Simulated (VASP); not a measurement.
The system is SrFeO3.

```
Sr Fe O
1.0
     3.82881    0.00000    0.00000
     0.00000    3.82881    0.00000
     0.00000    0.00000    3.82881
Sr Fe O
1 1 3
Direct
  0.00000 0.00000 0.00000
  0.50000 0.50000 0.50000
  0.50000 0.50000 0.00000
  0.50000 0.00000 0.50000
  0.00000 0.50000 0.50000
```

The cell is a database's computed one.

Base run:

* Program: VASP 6.6.1
* Functional: AM05
* Potentials or basis: VASP PAW PBE potentials, release 64 (Sr_sv, Fe, O)
* Cutoff: 520 eV
* k mesh: 5 × 5 × 5
* Occupations: fermi-dirac, width 0.05 eV
* Spin: collinear spin, ferromagnetic start
* Starting moments: [0.0, 3.0, 0.0, 0.0, 0.0] μB

Its results: pressure -5.1 GPa; net moment 3.10 μB per cell; site moments Sr +0.01; Fe +2.57; O +0.12 μB.

Problem. After a change of settings the same cell gave: pressure 6.4 GPa; net moment 3.10 μB per cell; site moments Sr +0.01; Fe +2.61; O +0.11 μB. Which change was it?
A. functional from AM05 to PW91
B. functional from AM05 to TPSS; further incar settings from ALGO = Fast; EDIFF = 1e-07 to ALGO = Normal; EDIFF = 1e-07
C. functional from AM05 to RPBE
D. functional from AM05 to SCAN; further incar settings from ALGO = Fast; EDIFF = 1e-07 to ALGO = Normal; EDIFF = 1e-07

Solution. C.

RPBE binds less tightly than AM05, so the same cell stands under more pressure.

Caveats: the PAW data sets were made with another functional, which shifts forces and pressure a little; a cell with one magnetic atom can't hold antiferromagnetic order, which such compounds often take.

Runs at the PBE level aren't shown here.

Time and hardware: 10 timed runs behind this (inputs of 5 atoms) took 1.9 to 7.6 min of wall time each (median 3.4 min), on one MPI rank of Intel Xeon Platinum 8559C (Emerald Rapids). Of these: LDA band structure, 2 min; RPBE band structure, 2.8 min; AM05 band structure, 3.1 min; PW91 band structure, 3.9 min; SCAN band structure, 7.2 min; TPSS band structure, 7.6 min. Launch command: `mpirun -np 1 vasp_std > vasp.out`. Each time covers all that its run computed. The hosts were shared, so the times are rough.
